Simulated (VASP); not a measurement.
The system is GaP.

```
CELL_PARAMETERS angstrom
3.84172 0.00000 0.00000
-1.92086 3.32703 0.00000
0.00000 0.00000 6.33293
ATOMIC_POSITIONS crystal
Ga 0.33333 0.66667 0.00005
Ga 0.66667 0.33333 0.50005
P 0.33333 0.66667 0.37395
P 0.66667 0.33333 0.87395
```

Measurements of this composition are mostly on another form, of space group No. 216.

- Program: VASP 6.6.1
- Task: relaxation of cell and atoms
- Functional: RPBE
- Dispersion: D4
- Potentials or basis: VASP PAW PBE potentials, release 64 (Ga_d, P)
- Cutoff: 600 eV
- k mesh: 8 × 8 × 4
- Occupations: fermi-dirac, width 0.05 eV
- Spin: no spin polarisation

At the start: pressure -2.4 GPa; volume 20.24 Å³/atom.

Q: How do energy, volume and symmetry change on relaxing?

A: Over 3 steps the energy falls by 4.6 meV/atom and the volume is 19.64 Å³/atom (-2.9 %); space group P6_3mc (No. 186, to 0.05 Å).

Step by step:
```csv
step,energy change (eV),largest force (eV/Å),pressure (GPa),volume (Å³)
1,0.0000,0.0137,-2.42,80.94
2,-0.0136,0.0151,1.34,77.42
3,-0.0184,0.0150,0.00,78.58
```

Final structure:
```cif
data_structure
_symmetry_space_group_name_H-M 'P 1'
_symmetry_Int_Tables_number 1
_cell_length_a 3.8041
_cell_length_b 3.8041
_cell_length_c 6.2699
_cell_angle_alpha 90.000
_cell_angle_beta 90.000
_cell_angle_gamma 120.000
_cell_volume 78.58
loop_
_atom_site_label
_atom_site_type_symbol
_atom_site_fract_x
_atom_site_fract_y
_atom_site_fract_z
_atom_site_occupancy
Ga1 Ga 0.33333 0.66667 0.00012 1
Ga2 Ga 0.66667 0.33333 0.50012 1
P1 P 0.33333 0.66667 0.37388 1
P2 P 0.66667 0.33333 0.87388 1
```

Caveat: the PAW data sets were made with another functional, which shifts forces and pressure a little.

The RPBE+D4 cell relaxation behind this (4 atoms in its input) took 89 s of wall time on one MPI rank of Intel Xeon 6975P-C (Granite Rapids). Launch command: `mpirun -np 1 vasp_std > vasp.out`. The host was shared, so the time is rough.
